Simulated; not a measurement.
# SrFeO3 (Pm-3m): notebook

The runs below take SrFeO3 through relaxation of cell and atoms, with r2SCAN, LDA.

All numbers are computed with an electronic-structure code; they aren't measurements. Logs are shortened: lines on timing, memory, paths and dates and some standing lists are left out, and cuts for length are marked.

## Step 1: Starting point

Symmetry: Pm-3m, No. 221, cubic system. Conventional cell: a = 3.829 Å, b = 3.829 Å, c = 3.829 Å, α = 90.00°, β = 90.00°, γ = 90.00°. Sr (site symmetry m-3m) is surrounded by 12 O at 2.71 Å. Fe (site symmetry m-3m) is surrounded by 6 O at 1.91 Å. O (site symmetry 4/mmm) is surrounded by 2 Fe at 1.91 Å.

The cell is a database's computed one.

## Step 2: Relaxation of cell and atoms, r2SCAN, collinear spin, ferromagnetic start

Input file input.yaml:

```yaml
crystal:
  lattice:
    - [3.8288137933, 0.0, 0.0]
    - [0.0, 3.8288137933, 0.0]
    - [0.0, 0.0, 3.8288137933]
  atoms:
    - { symbol: Sr, position: [0.0, 0.0, 0.0] }
    - { symbol: Fe, position: [0.5, 0.5, 0.5], spin: 3.0 }
    - { symbol: O, position: [0.5, 0.5, 0.0] }
    - { symbol: O, position: [0.5, 0.0, 0.5] }
    - { symbol: O, position: [0.0, 0.5, 0.5] }
hamiltonian:
  xc: r2scan
  pseudopotentials: { kind: paw }
magnetization:
  spin_polarized: true
kpoints:
  mp_grid: { grid: [7, 7, 7] }
scf:
  occupations: { method: fermi_dirac, width: 0.05 }
output:
  forces: true
  stress: true
  eigenvalues: true
relax:
  f_tol: 0.01
  max_steps: 40
  cell: { stress_tol: 0.05 }
```

Potentials or basis: built-in PAW.

The run is started by

```
dft run input.yaml --threads 2 --pin off --max-ram 5632MiB --backend cpu --events-out ev --progress --plain --runs-dir out
```

Standard output:

```text
Warning: RAYON_NUM_THREADS=2 ignored (pool sized by the plan → 2); use --threads N
Engine: dft, x86_64-unknown-linux-gnu
Pseudopotentials: kind: paw
Pseudopotential: Sr, paw, valence charge 10, recommended cutoff 500 eV (meta_gga), Sr.paw
Pseudopotential: Fe, paw, valence charge 16, recommended cutoff 500 eV (meta_gga), Fe.paw
Pseudopotential: O, paw, valence charge 6, recommended cutoff 500 eV (meta_gga), O.paw
Functional definition: r2SCAN
  parameter k0 = 0.174
  parameter k1 = 0.065
  parameter a1 = 4.9479
  exchange = r2scan_x(k0 = k0, k1 = k1, a1 = a1)
  correlation = r2scan_c
Crystal: 5 atoms, lattice volume = 56.130 Å³
Basis set: ecut = 500 eV, 1365 PW (Γ), exchange–correlation on 120×120×120 points (64 copies of the dense FFT grid, shifted against one another)
Bands: 29, of which v1, the nominal top of the filled ones, is band 22 counted from 1 (21 counted from 0)
Symmetry: 48 space group operations
Space group: Pm-3m (ITA 221), of the structure as read, at distance tolerance 3.8e-5 Å
Magnetic group: BNS 221.92 (UNI 1594), of the structure as read, at distance tolerance 3.8e-5 Å
k-points: 20 of 343
Non-local potential: Sr, projectors of the file, l = 0: 3, l = 1: 2, l = 2: 2
Non-local potential: Fe, projectors of the file, l = 0: 3, l = 1: 2, l = 2: 3, l = 3: 1
Non-local potential: O, projectors of the file, l = 0: 2, l = 1: 2, l = 2: 1
PAW form: soft (Blöchl's): semilocal exchange-correlation on the pseudo side does not see the compensation charge
PAW frozen core: Sr, regenerated for the run's functional (the file was generated under x = pbe(κ = 0.804, μ = 0.2195149727645171), c = pbe(β = 0.06672455060314922))
PAW frozen core: Fe, regenerated for the run's functional (the file was generated under x = pbe(κ = 0.804, μ = 0.2195149727645171), c = pbe(β = 0.06672455060314922))
PAW frozen core: O, regenerated for the run's functional (the file was generated under x = pbe(κ = 0.804, μ = 0.2195149727645171), c = pbe(β = 0.06672455060314922))
PAW one-centre angular grid: Sr, 302 points (default); XC on 160 Gauss nodes
PAW one-centre angular grid: Fe, 590 points (default); XC on 160 Gauss nodes
PAW one-centre angular grid: O, 302 points (default); XC on 160 Gauss nodes
Initial density: superposition of atomic densities (chi_scale 0.1, normalization cell, long waves kept (reshape's long-wave potential 0.00 eV rms))
Starting moments: Σ|m| = 3 μB on 1 of 5 sites
Initial wavefunctions: pseudopotential atomic-orbital guess
Functional: x = r2scan, c = r2scan; τ floored in thin density (d = 2e-4 eV/Å³)
SCF iter   1: F=—  HF=-9750.110575 eV  |F-HF|=—  |Δ(HF+E_count)|=         —  Δρ=5.68e-2 (↑4.89e-2 ↓5.68e-2)  dr2=1.60e0  dr2_τ=5.61e-2  dr2_m=1.02e0  M=3.713 μB ∫|m|=3.766 μB  β_m=1.00  ethr=3.10e-3  ⟨swp⟩=7.9  Hψ=5745  notcnv=0
Mixer restart at iter 1: flushing history
preconditioner: auto → Kerker (q_TF=auto, 2.620 Å⁻¹)  [metal: Δε(μ)=0.063 eV  Ē_g=13.574 eV  σ=0.050 eV  W_gap=0.29  n_scr=18 (ndim 8)  ℏωp=28.9 eV  f_vac=0.000  D(μ)=1.98/eV (n_scr^D=18)]
spin=Collinear: Kerker preconditioning applied to the charge; magnetization (m = ρ↑ − ρ↓) channel mixes plain (no charge-response kernel on spin).
[... 75 lines left out ...]
Absolute magnetization: 4.0221 μB (∫|ρ↑−ρ↓|, with the PAW one-centre terms)
Spin contamination: 0.0858 ħ² per cell (⟨S²⟩ above its minimum at these occupations)
Per-site moments (μB) at R_I (Å): [(0.00464641080534724, 1.1163294412126612), (3.176574246910609, 0.7893641179196622), (0.13751544302107263, 0.7893641179196622), (0.13751544302107319, 0.7893641179196622), (0.13751544302107294, 0.7893641179196622)]
Free energy (F): -9750.389127 eV
Harris-Foulkes:  -9750.389127 eV  (|F-HF|=9.09e-12)
Internal energy: -9750.384516 eV  (E = F + TS)
E sigma→0 (E₀):  -9750.386822 eV
Entropy (-TS):   -0.004611 eV (-0.922 meV/atom)
Fermi energy:    10.880656 eV
--- Per-component energies (eV) ---
  E_band       = -401.180461
  E_kinetic    = 1116.556436
  E_local      = -4340.989885  (includes V_loc(G=0)·N_el)
  E_nonlocal   = 563.938288
  E_hartree    = 1671.933780
  E_xc         = -498.209347
  E_vxc        = -663.508233  (∫ρ·V_xc dr)
  E_paw        = -4568.540587  (= ΣΔE_a)
  E_vpaw       = -462.358194  (= ΣTr[D̂ρ^β])
  E_aug_tail   = 0.003951  (compensation charges beyond the density's cutoff)
  E_vtau       = 41.309749  (kinetic-family band-sum trace: ∫τ·v_τ [+ j·A + Jᵃ·Aᵃ] dr)
  E_ewald      = -3694.545818
  E_core_change = -0.531334  (= ΣΔE_core)
  E_smearing   = -0.004611  (= −TS)
  E_closure    = 0.000000  (closes the sum)
  Σ components = -9750.389127   (vs F -9750.389127, Δ=0.00e0)
--- Forces (eV/Å), atoms counted from 1 ---
  atom   1  Sr    -0.00000000     0.00000000    -0.00000000
  atom   2  Fe    -0.00000000     0.00000000    -0.00000000
  atom   3  O     -0.00000000    -0.00000000     0.00000000
  atom   4  O     -0.00000000    -0.00000000     0.00000000
  atom   5  O     -0.00000000     0.00000000    -0.00000000
  max |Σ_I F_I| component: 9.68e-29 eV/Å
--- Stress (GPa, compression-positive) ---
       -0.000121      -0.000000       0.000000
       -0.000000      -0.000121       0.000000
        0.000000       0.000000      -0.000121
  P = ⅓ Tr σ = -0.0001 GPa (-0.001 kbar)
--- Band table (eV; the first three rows and the last of 40) ---
  k-point 0 ↑: bands = ["-84.0092", "-48.6096", "-48.6096", "-48.6096", "-23.2048", "-9.0862", "-7.6184", "-7.6184", "-4.6068", "-4.6068", "-4.6068", "5.8847", "5.8847", "5.8847", "6.0607", "6.0607", "6.0607", "7.6189", "7.6189", "8.6335", "8.6335", "8.6335", "9.4930", "9.4930", "9.4930", "16.4545", "16.4545", "17.7260", "19.1875"]
  k-point 1 ↑: bands = ["-84.0092", "-48.6100", "-48.6096", "-48.6096", "-23.1985", "-9.0687", "-7.6793", "-7.6108", "-4.5929", "-4.5929", "-4.4992", "5.3510", "5.6636", "5.6636", "5.8879", "6.1727", "6.1727", "7.6194", "7.8087", "8.4693", "8.6857", "8.6857", "9.4687", "9.4687", "9.7399", "16.8117", "16.8149", "18.2081", "19.2254"]
  k-point 2 ↑: bands = ["-84.0092", "-48.6107", "-48.6095", "-48.6095", "-23.1845", "-9.0535", "-7.7640", "-7.5936", "-4.5615", "-4.5615", "-4.2823", "4.3302", "5.3943", "5.3943", "5.8952", "6.1853", "6.1853", "7.6213", "7.6306", "8.1335", "8.8201", "8.8201", "9.4200", "9.4200", "10.3550", "17.6318", "17.7234", "19.3150", "19.4648"]
  k-point 19 ↓: bands = ["-78.7415", "-43.4062", "-43.4062", "-43.4062", "-23.1178", "-7.6068", "-7.4589", "-7.4589", "-4.8557", "-4.8557", "-4.7625", "3.8690", "5.4669", "5.4669", "6.3682", "6.4858", "6.4858", "10.2324", "10.2324", "10.3290", "12.6975", "12.7118", "12.7118", "15.6303", "15.6303", "18.4891", "18.5472", "18.5472", "20.9688"]
--- Relaxed structure (3 steps of the walk, 3 accepted, 1 SCFs on fresh bases) ---
  F+E_penalty+E_count = -9750.38912720 eV   max|allowed force component| = 5.627e-29 eV/Å   (the final SCF, on the basis selected at the relaxed cell)
  cell:  # Å, volume = 56.0596 Å³
    - [3.8272199656710897, -2.4074124304840445e-35, 2.6080301330243816e-34]
    - [-2.4074124304840445e-35, 3.8272199656710897, 0.0]
    - [2.6080301330243816e-34, 0.0, 3.8272199656710897]
  atoms:
    - { symbol: Sr, position: [-5.2920797529709754e-36, -2.2006668280869184e-36, 6.811587801914382e-37] }
    - { symbol: Fe, position: [0.49999999999999994, 0.49999999999999994, 0.49999999999999994] }
    - { symbol: O, position: [0.49999999999999994, 0.49999999999999994, 1.571904877364815e-37] }
    - { symbol: O, position: [0.49999999999999994, -6.2876195124054354e-37, 0.49999999999999994] }
    - { symbol: O, position: [1.3570778774446596e-35, 0.49999999999999994, 0.49999999999999994] }
```

Wall time 43 s (2 threads of AMD EPYC 7R43 (Zen 3), shared host); peak memory 0.55 GiB.

What came out:

| Property | Result |
| --- | --- |
| Free energy | -9750.3891 eV |
| Relaxed volume | 11.21 Å³/atom |
| Relaxed cell | a = 3.827 Å, b = 3.827 Å, c = 3.827 Å, α = 90.00°, β = 90.00°, γ = 90.00° |
| Space group after relaxing (to 0.05 Å) | Pm-3m (No. 221) |
| Energy gained by relaxing | 0.0 meV/atom |
| Ionic steps | 4 |
| Pressure after relaxing | 0.0 GPa |
| Band gap on the k mesh | none (metal or under the smearing width) |
| Net moment | 3.90 μB per cell |
| Absolute moment | 4.02 μB per cell |
| Site moments | Sr +0.00; Fe +3.18; O +0.14 μB |

Final structure:
```
Sr Fe O
1.0
     3.82722    0.00000    0.00000
     0.00000    3.82722    0.00000
     0.00000    0.00000    3.82722
Sr Fe O
1 1 3
Direct
  0.00000 0.00000 0.00000
  0.50000 0.50000 0.50000
  0.50000 0.50000 0.00000
  0.50000 0.00000 0.50000
  0.00000 0.50000 0.50000
```

Caveat: the magnetic or orbital state may not be the lowest; the plane-wave basis is chosen anew once the cell has moved, so the energies of steps on either side of that aren't comparable; a cell with one magnetic atom can't hold antiferromagnetic order, which such compounds often take; semilocal functionals often make such compounds metallic where correlation or magnetic order opens a gap, which also shifts bond lengths; the PAW data sets come from PBE, with cores solved anew for the run's functional, which leaves a small shift of forces and pressure.

## Step 3: Relaxation of cell and atoms, LDA, collinear spin, ferromagnetic start

Edit input.yaml of step 2 so:

```diff
@@ -12,3 +12,3 @@
 hamiltonian:
-  xc: r2scan
+  xc: lda
   pseudopotentials: { kind: paw }
```

Potentials or basis: built-in PAW.

The run is started by

```
dft run input.yaml --threads 2 --pin off --max-ram 5632MiB --backend cpu --events-out ev --progress --plain --runs-dir out
```

Run time: 17 s. Hardware: 2 threads of Intel Xeon 6975P-C (Granite Rapids), shared host; peak memory 0.4 GiB.

It converged, with:

```
Free energy                            : -9533.2061 eV
Relaxed volume                         : 10.37 Å³/atom
Relaxed cell                           : a = 3.729 Å, b = 3.729 Å, c = 3.729 Å, α = 90.00°, β = 90.00°, γ = 90.00°
Space group after relaxing (to 0.05 Å) : Pm-3m (No. 221)
Energy gained by relaxing              : 36.1 meV/atom
Ionic steps                            : 7
Pressure after relaxing                : 0.0 GPa
Band gap on the k mesh                 : none (metal or under the smearing width)
Net moment                             : 3.00 μB per cell
Absolute moment                        : 3.06 μB per cell
Site moments                           : Sr +0.01; Fe +2.25; O +0.14 μB
```

Step by step:
```csv
step,energy change (eV),largest force (eV/Å),volume (Å³)
1,0.0000,0.0000,56.13
2,-0.1739,0.0000,53.22
3,-0.1982,0.0000,51.91
4,-0.1977,0.0000,51.99
5,-0.1801,0.0000,51.99
6,-0.1813,0.0000,51.85
7,-0.1807,0.0000,51.85
```

Final structure:
```
Sr Fe O
1.0
     3.72886    0.00000    0.00000
     0.00000    3.72886    0.00000
     0.00000    0.00000    3.72886
Sr Fe O
1 1 3
Direct
  0.00000 0.00000 0.00000
  0.50000 0.50000 0.50000
  0.50000 0.50000 0.00000
  0.50000 0.00000 0.50000
  0.00000 0.50000 0.50000
```

Levels at points of the mesh, in eV from the Fermi level:
Spin up:
```
           k point  band 21  band 22  band 23  band 24  band 25  band 26  band 27  band 28
(0.00, 0.00, 0.00)    -1.67    -1.67    -1.35    -1.35    -1.35     4.90     4.90     6.72
```
Spin down:
```csv
k point,band 16,band 17,band 18,band 19,band 20,band 21,band 22,band 23,band 24,band 25
"(0.00, 0.00, 0.00)",-1.93,-1.93,-1.09,-1.09,-1.09,-0.97,-0.97,-0.97,0.52,0.52
```

Caveat: the plane-wave basis is chosen anew once the cell has moved, so the energies of steps on either side of that aren't comparable; the pressure holds a Pulay correction of +1.0 GPa for the finite cutoff; a cell with one magnetic atom can't hold antiferromagnetic order, which such compounds often take; semilocal functionals often make such compounds metallic where correlation or magnetic order opens a gap, which also shifts bond lengths; the PAW data sets come from PBE, with cores solved anew for the run's functional, which leaves a small shift of forces and pressure. With open d or f shells a metallic result of LDA can be an artefact of self-interaction; +U or a hybrid may open a gap.
